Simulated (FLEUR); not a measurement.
# CuO (P-1) in FLEUR: a series of runs

Runs on CuO. Level: LDA. Tasks: band structure, equation of state.

Everything below comes from runs of FLEUR MaX-R8.1 (later development tree). Logs are shortened: lines on timing, memory, paths and dates and some standing lists are left out, and cuts for length are marked.

### 1 Starting point

The typed cell holds 4 atoms: a = 2.880 Å, b = 2.880 Å, c = 5.176 Å, α = 89.81°, β = 89.81°, γ = 89.22°.

The cell comes from a database or a generator and needn't be the stable form of this composition.

### 2 Band structure, LDA

Contents of inp.xml:

```xml
<?xml version="1.0" encoding="UTF-8" standalone="no"?>
<fleurInput fleurInputVersion="0.39">
   <comment>
      CuO                                                                                                 
   </comment>
   <calculationSetup>
      <cutoffs Kmax="5.1" Gmax="15.8" GmaxXC="15.8" numbands="0"/>
      <scfLoop itmax="60" minDistance="0.00001" maxIterBroyd="15" imix="Anderson" alpha="0.05" precondParam="0.0" spinf="2.0" sdNocoIR="T"/>
      <coreElectrons ctail="T" frcor="F" kcrel="0" coretail_lmax="0"/>
      <xcFunctional name="vwn" relativisticCorrections="F"/>
      <magnetism jspins="1"/>
      <soc l_soc="F" theta="0.0" phi="0.0" spav="F"/>
      <expertModes spex="0" secvar="F"/>
      <geometryOptimization l_f="F" forcealpha="1.0" forcemix="BFGS" epsdisp="0.00001" epsforce="0.00001"/>
      <ldaU l_linMix="F" mixParam="0.05" spinf="1.0"/>
   </calculationSetup>
   <cell>
      <bzIntegration valenceElectrons="50.0" mode="hist" fermiSmearingEnergy="0.00183747">
         <kPointListSelection listName="default-1"/>
         <!-- k-points included here -->
         <xi:include xmlns:xi="http://www.w3.org/2001/XInclude" href="kpts.xml"> </xi:include>
      </bzIntegration>
      <!-- symmetry operations included here -->
      <xi:include xmlns:xi="http://www.w3.org/2001/XInclude" href="sym.xml"> </xi:include>
      <bulkLattice scale="1.0">
         <bravaisMatrix>
[... 33 lines left out ...]
         <lo type="SCLO" l="1" n="2" eDeriv="2"/>
         <lo type="SCLO" l="2" n="3" eDeriv="2"/>
      </species>
   </atomSpecies>
   <atomGroups>
      <atomGroup species="Copper (Cu)">
         <relPos label="                   1">.0000000000 1.000/2.000 .0000000000</relPos>
         <force calculate="T" relaxXYZ="TTT"/>
      </atomGroup>
      <atomGroup species="Copper (Cu)">
         <relPos label="                   2">1.000/2.000 .0000000000 1.000/2.000</relPos>
         <force calculate="T" relaxXYZ="TTT"/>
      </atomGroup>
      <atomGroup species="Oxygen (O)">
         <relPos label="                   3">-.0015760300 .0016717800 -.2501129000</relPos>
         <relPos label="                   4">.0015760300 -.0016717800 .2501129000</relPos>
         <force calculate="T" relaxXYZ="TTT"/>
      </atomGroup>
   </atomGroups>
   <output dos="F" band="F" slice="F">
      <checks vchk="F" cdinf="F"/>
      <bandDOS minEnergy="-.5*Htr" maxEnergy="0.5*Htr" sigma="0.015" storeEVData="T"/>
      <vacuumDOS vacdos="F" integ="F" star="F" nstars="0" locx1="0.0" locy1="0.0" locx2="0.0" locy2="0.0" nstm="0" tworkf="0.0"/>
      <unfoldingBand unfoldBand="F" supercellX="1" supercellY="1" supercellZ="1"/>
      <plotting iplot="0" polar="F">
         <plot TwoD="T" vec1="  1.0  0.0  0.0" vec2="  0.0  1.0  0.0" vec3="  0.0  0.0  1.0" zero="  0.0  0.0  0.0" file="plot"/>
      </plotting>
      <chargeDensitySlicing numkpt="0" minEigenval="0.0" maxEigenval="0.0" nnne="0" pallst="F"/>
      <specialOutput eonly="F"/>
      <moessbauerParams electricFieldGradient="T" isomerShift="T" coreHyperfine="T" valenceHyperfine="T"/>
      <magneticCircularDichroism mcd="F" energyLo="-10.0" energyUp="0.0"/>
   </output>
  <!-- We include the file relax.xml here to enable relaxations (see documentation) -->
  <xi:include xmlns:xi="http://www.w3.org/2001/XInclude" href="relax.xml"> <xi:fallback/> </xi:include>
</fleurInput>
```

Contents of crystal.txt:

```
CuO
&input cartesian=F /
2.8795009639  0.0000000000  0.0000000000
0.0390727580  2.8792794796  0.0000000000
0.0174953863  0.0172449008  5.1763391994
1.8897261246
1.0 1.0 1.0

4
29 0.0000000000  0.5000000000  0.0000000000
29 0.5000000000  0.0000000000  0.5000000000
8 0.9984239700  0.0016717800  0.7498871000
8 0.0015760300  0.9983282200  0.2501129000

&kpt div1=9 div2=9 div3=5 gamma=T /
```

Contents of inp.xml (bands):

```
<?xml version="1.0" encoding="UTF-8" standalone="no"?>
<fleurInput fleurInputVersion="0.39">
   <comment>
      CuO                                                                                                 
   </comment>
   <calculationSetup>
      <cutoffs Kmax="5.1" Gmax="15.8" GmaxXC="15.8" numbands="0"/>
      <scfLoop itmax="60" minDistance="0.00001" maxIterBroyd="15" imix="Anderson" alpha="0.05" precondParam="0.0" spinf="2.0" sdNocoIR="T"/>
      <coreElectrons ctail="T" frcor="F" kcrel="0" coretail_lmax="0"/>
      <xcFunctional name="vwn" relativisticCorrections="F"/>
      <magnetism jspins="1"/>
      <soc l_soc="F" theta="0.0" phi="0.0" spav="F"/>
      <expertModes spex="0" secvar="F"/>
      <geometryOptimization l_f="F" forcealpha="1.0" forcemix="BFGS" epsdisp="0.00001" epsforce="0.00001"/>
      <ldaU l_linMix="F" mixParam="0.05" spinf="1.0"/>
   </calculationSetup>
   <cell>
      <bzIntegration valenceElectrons="50.0" mode="hist" fermiSmearingEnergy="0.00183747">
         <kPointListSelection listName="path-1"/>
         <!-- k-points included here -->
         <xi:include xmlns:xi="http://www.w3.org/2001/XInclude" href="kpts.xml"> </xi:include>
      </bzIntegration>
      <!-- symmetry operations included here -->
      <xi:include xmlns:xi="http://www.w3.org/2001/XInclude" href="sym.xml"> </xi:include>
      <bulkLattice scale="1.0">
[... 34 lines left out ...]
         <lo type="SCLO" l="1" n="2" eDeriv="2"/>
         <lo type="SCLO" l="2" n="3" eDeriv="2"/>
      </species>
   </atomSpecies>
   <atomGroups>
      <atomGroup species="Copper (Cu)">
         <relPos label="                   1">.0000000000 1.000/2.000 .0000000000</relPos>
         <force calculate="T" relaxXYZ="TTT"/>
      </atomGroup>
      <atomGroup species="Copper (Cu)">
         <relPos label="                   2">1.000/2.000 .0000000000 1.000/2.000</relPos>
         <force calculate="T" relaxXYZ="TTT"/>
      </atomGroup>
      <atomGroup species="Oxygen (O)">
         <relPos label="                   3">-.0015760300 .0016717800 -.2501129000</relPos>
         <relPos label="                   4">.0015760300 -.0016717800 .2501129000</relPos>
         <force calculate="T" relaxXYZ="TTT"/>
      </atomGroup>
   </atomGroups>
   <output dos="F" band="T" slice="F">
      <checks vchk="F" cdinf="F"/>
      <bandDOS minEnergy="-.5*Htr" maxEnergy="0.5*Htr" sigma="0.015" storeEVData="T"/>
      <vacuumDOS vacdos="F" integ="F" star="F" nstars="0" locx1="0.0" locy1="0.0" locx2="0.0" locy2="0.0" nstm="0" tworkf="0.0"/>
      <unfoldingBand unfoldBand="F" supercellX="1" supercellY="1" supercellZ="1"/>
      <plotting iplot="0" polar="F">
         <plot TwoD="T" vec1="  1.0  0.0  0.0" vec2="  0.0  1.0  0.0" vec3="  0.0  0.0  1.0" zero="  0.0  0.0  0.0" file="plot"/>
      </plotting>
      <chargeDensitySlicing numkpt="0" minEigenval="0.0" maxEigenval="0.0" nnne="0" pallst="F"/>
      <specialOutput eonly="F"/>
      <moessbauerParams electricFieldGradient="T" isomerShift="T" coreHyperfine="T" valenceHyperfine="T"/>
      <magneticCircularDichroism mcd="F" energyLo="-10.0" energyUp="0.0"/>
   </output>
  <!-- We include the file relax.xml here to enable relaxations (see documentation) -->
  <xi:include xmlns:xi="http://www.w3.org/2001/XInclude" href="relax.xml"> <xi:fallback/> </xi:include>
</fleurInput>
```

Potentials or basis: all-electron, FLAPW.

Command:

```bash
> inpgen -f crystal.txt -profile fastHighL
> # inp.xml edited to the form shown
> fleur_MPI
> fleur_MPI   # second run, on inp.xml (bands)
```

What it wrote:

```text
Welcome to FLEUR        (www.flapw.de)
      MaX-Release 8.1          (www.max-centre.eu)

 ========== k-point set info ==========
 Selected k-point list: default-1
 k-point list type: mesh
 9 x 9 x 5
 Number of k points: 203

 ------------Calculation Setup---------------------------
 Number of MPI-tasks      :            1
 Number of PE/node        :            1
 Number of OMP-threads    :            1
 Most efficient MPI parallelization for:
           1           7          29         203
 Additional eigenvalue parallelization possible
 Number of basis functions:          803
 Approximate size of matrices (H+S) per k-point:         0.010 GB
 --------------------------------------------------------
 Iteration:     1   Distance:      48.56431707 me/bohr^3
 Iteration:     2   Distance:      36.53376733 me/bohr^3
 Iteration:     3   Distance:      15.04779430 me/bohr^3
 Iteration:     4   Distance:      12.01354189 me/bohr^3
 Iteration:     5   Distance:       6.66540607 me/bohr^3
 Iteration:     6   Distance:       5.20524513 me/bohr^3
 Iteration:     7   Distance:       1.23082535 me/bohr^3
 Iteration:     8   Distance:       0.95486323 me/bohr^3
 Iteration:     9   Distance:       1.07118678 me/bohr^3
 Iteration:    10   Distance:       0.12920827 me/bohr^3
 Iteration:    11   Distance:       0.07117579 me/bohr^3
 Iteration:    12   Distance:       0.00775984 me/bohr^3
 Iteration:    13   Distance:       0.00505650 me/bohr^3
 Iteration:    14   Distance:       0.00098488 me/bohr^3
 Iteration:    15   Distance:       0.00076099 me/bohr^3
 Iteration:    16   Distance:       0.00048274 me/bohr^3
 Iteration:    17   Distance:       0.00040306 me/bohr^3
 Iteration:    18   Distance:       0.00020573 me/bohr^3
 Iteration:    19   Distance:       0.00009149 me/bohr^3
 Iteration:    20   Distance:       0.00002689 me/bohr^3
 Iteration:    21   Distance:       0.00000396 me/bohr^3

 ********************************************************************
 Run finished successfully
 Stop message:
   all done
 ********************************************************************
```

Run time: 17 min. Hardware: 1 thread of Arm Neoverse V2, shared host; peak memory 0.18 GiB.

Results:

```
Free energy                                           : -94003.3308 eV
Band gap along the path                               : none (metal or under the smearing width)
Valence electrons inside the program's atomic spheres : Cu 17.12; O 4.68 (radii Cu 1.92, O 1.47 bohr)
```

Levels at the corners of the path, in eV from the Fermi level:
| point | band 22 | band 23 | band 24 | band 25 | band 26 | band 27 | band 28 | band 29 |
| --- | --- | --- | --- | --- | --- | --- | --- | --- |
| Γ | -2.40 | -2.32 | -2.02 | 0.68 | 0.71 | 1.48 | 6.11 | 7.25 |
| Y | -2.34 | -1.62 | -1.16 | -1.15 | 1.20 | 2.02 | 7.00 | 9.72 |
| F | -1.99 | -1.38 | -1.38 | -0.48 | -0.43 | 3.85 | 3.93 | 10.62 |
| L | -1.99 | -1.38 | -1.38 | -0.46 | -0.46 | 3.89 | 3.89 | 10.62 |
| I | -2.00 | -1.38 | -1.38 | -0.46 | -0.46 | 3.89 | 3.89 | 10.62 |
| I1 | -2.00 | -1.38 | -1.38 | -0.46 | -0.46 | 3.89 | 3.89 | 10.62 |
| Z | -2.36 | -1.53 | -1.53 | 0.10 | 0.10 | 3.55 | 3.56 | 11.44 |
| F1 | -1.99 | -1.38 | -1.38 | -0.48 | -0.43 | 3.85 | 3.93 | 10.62 |
| Y | -2.34 | -1.62 | -1.16 | -1.15 | 1.20 | 2.02 | 7.00 | 9.72 |
| X1 | -2.34 | -1.62 | -1.16 | -1.15 | 1.20 | 2.03 | 6.99 | 9.72 |
| X | -2.34 | -1.62 | -1.16 | -1.15 | 1.20 | 2.03 | 6.99 | 9.72 |
| Γ | -2.40 | -2.32 | -2.02 | 0.68 | 0.71 | 1.48 | 6.11 | 7.25 |
| N | -1.93 | -1.58 | -1.50 | 0.24 | 0.46 | 3.36 | 5.97 | 6.53 |
| M | -2.40 | -2.03 | -1.83 | -0.10 | 0.71 | 4.13 | 5.89 | 8.27 |
| Γ | -2.40 | -2.32 | -2.02 | 0.68 | 0.71 | 1.48 | 6.11 | 7.25 |

Core levels (eV from the Fermi level):
```tsv
atom	levels
1 Cu	1s1/2 -8829.0, 2s1/2 -1058.1, 2p1/2 -927.9, 2p3/2 -907.4
2 Cu	1s1/2 -8829.0, 2s1/2 -1058.1, 2p1/2 -927.9, 2p3/2 -907.4
3 O	1s1/2 -502.8
4 O	1s1/2 -502.8
```

Caveat: the run has no spin polarisation; semilocal functionals often make such compounds metallic where correlation or magnetic order opens a gap, which also shifts bond lengths.

### 3 Equation of state, LDA, 10.09 Å³/atom (volume scaled by 0.94)

Changes to inp.xml since step 2:

```diff
@@ -6,3 +6,3 @@
    <calculationSetup>
-      <cutoffs Kmax="5.1" Gmax="15.8" GmaxXC="15.8" numbands="0"/>
+      <cutoffs Kmax="5.27" Gmax="16.3" GmaxXC="16.3" numbands="0"/>
       <scfLoop itmax="60" minDistance="0.00001" maxIterBroyd="15" imix="Anderson" alpha="0.05" precondParam="0.0" spinf="2.0" sdNocoIR="T"/>
@@ -24,3 +24,3 @@
       <xi:include xmlns:xi="http://www.w3.org/2001/XInclude" href="sym.xml"> </xi:include>
-      <bulkLattice scale="1.0">
+      <bulkLattice scale="0.9795861087">
          <bravaisMatrix>
@@ -34,3 +34,3 @@
       <species name="Copper (Cu)" element="Cu" atomicNumber="29">
-         <mtSphere radius="1.92" gridPoints="635" logIncrement="0.019"/>
+         <mtSphere radius="1.86" gridPoints="635" logIncrement="0.019"/>
          <atomicCutoffs lmax="8" lnonsphr="8"/>
@@ -49,3 +49,3 @@
       <species name="Oxygen (O)" element="O" atomicNumber="8">
-         <mtSphere radius="1.47" gridPoints="487" logIncrement="0.022"/>
+         <mtSphere radius="1.42" gridPoints="487" logIncrement="0.022"/>
          <atomicCutoffs lmax="8" lnonsphr="8"/>
```

Potentials or basis: all-electron, FLAPW.

Command:

```bash
> inpgen -f crystal.txt -profile fastHighL
> # inp.xml edited to the form shown
> fleur_MPI
```

Run time: 16 min. Hardware: 1 thread of Arm Neoverse V2, shared host; peak memory 0.18 GiB.

It converged, with:

```
Free energy                                           : -94003.3781 eV
Band gap on the k mesh                                : none (metal or under the smearing width)
Valence electrons inside the program's atomic spheres : Cu 17.00, 17.01; O 4.54 (radii Cu 1.86, O 1.42 bohr)
```

Caveat: the run has no spin polarisation; semilocal functionals often make such compounds metallic where correlation or magnetic order opens a gap, which also shifts bond lengths.

### 4 Equation of state, LDA, 10.30 Å³/atom (volume scaled by 0.96)

Changes to inp.xml since step 3:

```diff
@@ -24,3 +24,3 @@
       <xi:include xmlns:xi="http://www.w3.org/2001/XInclude" href="sym.xml"> </xi:include>
-      <bulkLattice scale="0.9795861087">
+      <bulkLattice scale="0.9864848297">
          <bravaisMatrix>
```

Command:

```bash
> inpgen -f crystal.txt -profile fastHighL
> # inp.xml edited to the form shown
> fleur_MPI
```

Wall time 18 min (1 thread of Arm Neoverse V2, shared host); peak memory 0.18 GiB.

It converged, with:

- Free energy: -94003.3813 eV
- Band gap on the k mesh: none (metal or under the smearing width)
- Valence electrons inside the program's atomic spheres: Cu 16.99; O 4.52 (radii Cu 1.86, O 1.42 bohr)

Caveat: the run has no spin polarisation; semilocal functionals often make such compounds metallic where correlation or magnetic order opens a gap, which also shifts bond lengths.

### 5 Equation of state, LDA, 10.73 Å³/atom

Changes to inp.xml since step 4:

```diff
@@ -24,3 +24,3 @@
       <xi:include xmlns:xi="http://www.w3.org/2001/XInclude" href="sym.xml"> </xi:include>
-      <bulkLattice scale="0.9864848297">
+      <bulkLattice scale="1.0000000000">
          <bravaisMatrix>
```

Command:

```bash
> inpgen -f crystal.txt -profile fastHighL
> # inp.xml edited to the form shown
> fleur_MPI
```

Run time: 18 min. Hardware: 1 thread of Arm Neoverse V2, shared host; peak memory 0.18 GiB.

Results (log left out):

* Free energy: -94003.3266 eV
* Band gap on the k mesh: none (metal or under the smearing width)
* Valence electrons inside the program's atomic spheres: Cu 16.97; O 4.50 (radii Cu 1.86, O 1.42 bohr)

Caveat: the run has no spin polarisation; semilocal functionals often make such compounds metallic where correlation or magnetic order opens a gap, which also shifts bond lengths.

### 6 Equation of state, LDA, 11.16 Å³/atom (volume scaled by 1.04)

Changes to inp.xml since step 5:

```diff
@@ -24,3 +24,3 @@
       <xi:include xmlns:xi="http://www.w3.org/2001/XInclude" href="sym.xml"> </xi:include>
-      <bulkLattice scale="1.0000000000">
+      <bulkLattice scale="1.0131594038">
          <bravaisMatrix>
```

Potentials or basis: all-electron, FLAPW.

Command:

```bash
> inpgen -f crystal.txt -profile fastHighL
> # inp.xml edited to the form shown
> fleur_MPI
```

Wall time 19 min (1 thread of Arm Neoverse V2, shared host); peak memory 0.18 GiB.

Results (log left out):

* Free energy: -94003.2054 eV
* Band gap on the k mesh: none (metal or under the smearing width)
* Valence electrons inside the program's atomic spheres: Cu 16.95; O 4.48 (radii Cu 1.86, O 1.42 bohr)

Caveat: the run has no spin polarisation; semilocal functionals often make such compounds metallic where correlation or magnetic order opens a gap, which also shifts bond lengths.

### 7 Equation of state, LDA, 11.37 Å³/atom (volume scaled by 1.06)

Changes to inp.xml since step 6:

```diff
@@ -24,3 +24,3 @@
       <xi:include xmlns:xi="http://www.w3.org/2001/XInclude" href="sym.xml"> </xi:include>
-      <bulkLattice scale="1.0131594038">
+      <bulkLattice scale="1.0196128224">
          <bravaisMatrix>
```

Command:

```bash
> inpgen -f crystal.txt -profile fastHighL
> # inp.xml edited to the form shown
> fleur_MPI
```

It took 21 min on 1 thread of Arm Neoverse V2, shared host; peak memory 0.18 GiB.

Results (log left out):

```yaml
Free_energy: -94003.1242 eV
Band_gap_on_the_k_mesh: none (metal or under the smearing width)
Valence_electrons_inside_the_program's_atomic_spheres: Cu 16.94; O 4.47 (radii Cu 1.86, O 1.42 bohr)
```

Caveat: the run has no spin polarisation; semilocal functionals often make such compounds metallic where correlation or magnetic order opens a gap, which also shifts bond lengths.

### 8 Equation of state, LDA

This step only gathers the single runs of the series.

What came out:

| Item | Value |
| --- | --- |
| Equilibrium volume | 10.22 Å³/atom |
| Bulk modulus at fixed shape and positions | 196 GPa |
| Pressure derivative of the bulk modulus | 4.7 (rough: it moves with the points fitted) |

Energy against volume, from the lowest point:
```csv
volume (Å³/atom),energy (meV/atom)
10.085,0.80
10.300,0.00
10.729,13.69
11.158,43.99
11.373,64.29
```

Caveat: the cell was scaled at fixed shape and fractional positions, which overstates the stiffness of a crystal with free parameters, most of all of layers and chains; the run has no spin polarisation.
